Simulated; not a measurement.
**CaGaSnH: electron density at the nuclei under pressure**

```
Ca Ga Sn H
1.0
     4.38520    0.00000    0.00000
    -2.19260    3.79769    0.00000
     0.00000    0.00000    4.96790
Ca Ga Sn H
1 1 1 1
Direct
  0.33333 0.66667 0.00000
  0.00000 0.00000 0.61640
  0.66667 0.33333 0.44650
  0.00000 0.00000 0.96400
```

Atoms are numbered in the order listed.

The conventional cell has a = 4.385 Å, b = 4.385 Å, c = 4.968 Å, α = 90.00°, β = 90.00°, γ = 120.00°. Ca (atom 1) has 3 H at 2.54 Å as nearest neighbours. Around Ga (atom 2) lie 1 H at 1.73 Å. Around Sn (atom 3) lie 3 Ga at 2.67 Å. H (atom 4) is surrounded by 1 Ga at 1.73 Å.

The cell comes from COD entry 4124019, which wasn't checked; take it as a given geometry.

Spin–orbit coupling is left out, though it moves levels of the heavy atoms by tenths of an eV or more.

All numbers below come from DFT, LDA, all-electron PAW with datasets made for the crystal, scalar-relativistic.

Numerical set-up: a Γ-centred 8×8×6 k mesh, Fermi–Dirac smearing of 0.02 eV, cutoff 360 eV (chosen by the program for this cell), no spin polarisation.

The contact density is the mean electron density over the nuclear volume; its changes set Mössbauer isomer shifts. Changes below are taken from the unscaled cell, where it is 41011 e/Å³ at Ca1, 186541 e/Å³ at Ga2, 1.23132e+06 e/Å³ at Sn3, 2.54189 e/Å³ at H4.

Volumes at which the program chose other datasets or cutoffs are left out.

The datasets are made afresh for each cell, so very small changes are uncertain.

Problem. Tabulate the changes with volume.

Solution. 
```csv
V/V(cell),P (GPa),Δρ(0) Ca1 (e/Å³),Δρ(0) Ga2 (e/Å³),Δρ(0) Sn3 (e/Å³),Δρ(0) H4 (e/Å³)
0.9800,-3.3,0.00,-0.31,-1.44,0.02
0.9900,-3.8,0.00,-0.16,-0.71,0.01
1.0000,-4.2,0.00,0.00,0.00,0.00
1.0100,-4.6,0.00,0.17,0.72,-0.01
1.0200,-4.9,0.00,0.36,1.56,-0.01
1.0400,-5.6,0.01,0.74,3.15,-0.03
```

Run times: 6 timed runs behind this (inputs of 4 atoms) took 32 to 64 s of wall time each (median 34 s), on one thread of Intel Xeon Platinum 8124M (Skylake/Cascade Lake) or Intel Xeon Platinum 8259CL (Skylake/Cascade Lake). Launch command: `dft run input.yaml --threads 1 --pin off --max-ram 4096MiB --backend cpu --events-out ev --progress --plain --runs-dir out`. The hosts were shared with other jobs. The program was a development build.
